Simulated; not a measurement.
PbS under changes of volume

One of the cells (27.435 Å³/atom); the others are scaled copies at fixed shape and fractional positions:

```
Pb S
1.0
     4.08970    0.00000    0.00000
    -2.04485    3.54178    0.00000
     0.00000    0.00000    3.78817
Pb S
1 1
Cartesian
  0.0000 0.0000 0.0000
  2.0448 1.1806 1.8941
```

Measurements of this composition are mostly on another form, of space group No. 225.

| Quantity | Value |
| --- | --- |
| Program | unnamed code |
| Functional | r2SCAN |
| Potentials or basis | all-electron LAPW, scalar-relativistic |
| Cutoff | 170 eV (chosen from the basis error) |
| Basis error allowed | 0.001 eV/atom |
| k mesh | 8 × 8 × 7 |
| Occupations | fermi-dirac, width 0.05 eV |
| Spin | no spin polarisation |

| volume (Å³/atom) | energy over the lowest point (meV/atom) | pressure (GPa) | gap on the mesh (eV) |
| --- | --- | --- | --- |
| 25.789 | ? | ? | ? |
| 26.338 | 2.70 | 1.3 | 0.15 |
| 26.887 | 0.00 | 0.2 | 0.24 |
| 27.435 | 1.25 | -0.9 | 0.33 |
| 27.984 | 6.12 | -1.9 | 0.41 |
| 28.533 | 14.22 | -2.8 | 0.49 |
| 29.082 | 25.23 | -3.6 | 0.56 |

What does the run at 25.789 Å³/atom give?

Energy over the lowest point 9.59 meV/atom; pressure 2.6 GPa; gap on the mesh 0.06 eV.

Worked out: A Birch-Murnaghan fit of order 3 (a polynomial in V^(-2/3)) to the other rows has its minimum at 26.98 Å³/atom with B0 = V·E''(V) = 56 GPa and B' = 4.1 at fixed shape and positions, which overstates the stiffness. It gives 9.84 meV/atom at 25.789 Å³/atom, against the run's 9.59, and -dE/dV = 2.8 GPa, against 2.6.

Energies are extrapolated to zero smearing.

Caveats: spin-orbit coupling is left out, which as a rule narrows the gap of such compounds by several tenths of an eV; an odd mesh through Γ misses points on the zone boundary, where band edges often lie.

Timing: 7 timed runs behind this (r2SCAN single point; inputs of 2 atoms) needed 19 to 25 s of wall time each (median 19 s), on one thread of Intel Xeon at 2.7 GHz. Launch command: `dft run input.yaml --threads 1 --pin off --max-ram 3072MiB --backend cpu --events-out ev --progress --plain --runs-dir out`. The hosts were shared with other jobs. The program was a development build.
